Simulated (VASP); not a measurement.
The system is ScAs.

```xyz
2
Lattice="0.0000 2.7320 2.7320 2.7320 0.0000 2.7320 2.7320 2.7320 0.0000" Properties=species:S:1:pos:R:3 pbc="T T T"
Sc    0.0000    0.0000    0.0000
As    2.7320    2.7320    2.7320
```

- Program: VASP 6.6.1
- Task: relaxation of cell and atoms
- Functional: RPBE
- Potentials or basis: VASP PAW PBE potentials, release 64 (Sc_sv, As)
- Cutoff: 600 eV
- k mesh: 12 × 12 × 12
- Occupations: methfessel-paxton, width 0.1 eV
- Spin: no spin polarisation

At the start: pressure 3.7 GPa; volume 20.39 Å³/atom.

Where does the relaxation end?

Over 3 steps the energy falls by 9.7 meV/atom and the volume is 21.27 Å³/atom (+4.3 %); space group Fm-3m (No. 225, to 0.05 Å).

The path:
| step | energy change (eV) | largest force (eV/Å) | pressure (GPa) | volume (Å³) |
| --- | --- | --- | --- | --- |
| 1 | 0.0000 | 0.0000 | 3.67 | 40.78 |
| 2 | -0.0129 | 0.0000 | -1.89 | 43.60 |
| 3 | -0.0193 | 0.0000 | 0.00 | 42.53 |

Final structure:
```
Sc As
1.0
     0.00000    2.77053    2.77053
     2.77053    0.00000    2.77053
     2.77053    2.77053    0.00000
Sc As
1 1
Direct
  0.00000 0.00000 0.00000
  0.50000 0.50000 0.50000
```

Caveat: the PAW data sets were made with another functional, which shifts forces and pressure a little.

Time and hardware: the RPBE cell relaxation behind this (2 atoms in its input) needed 36 s (wall time) on one MPI rank of Intel Xeon 6975P-C (Granite Rapids). Launch command: `mpirun -np 1 vasp_std > vasp.out`. The host was shared, so the time is rough.
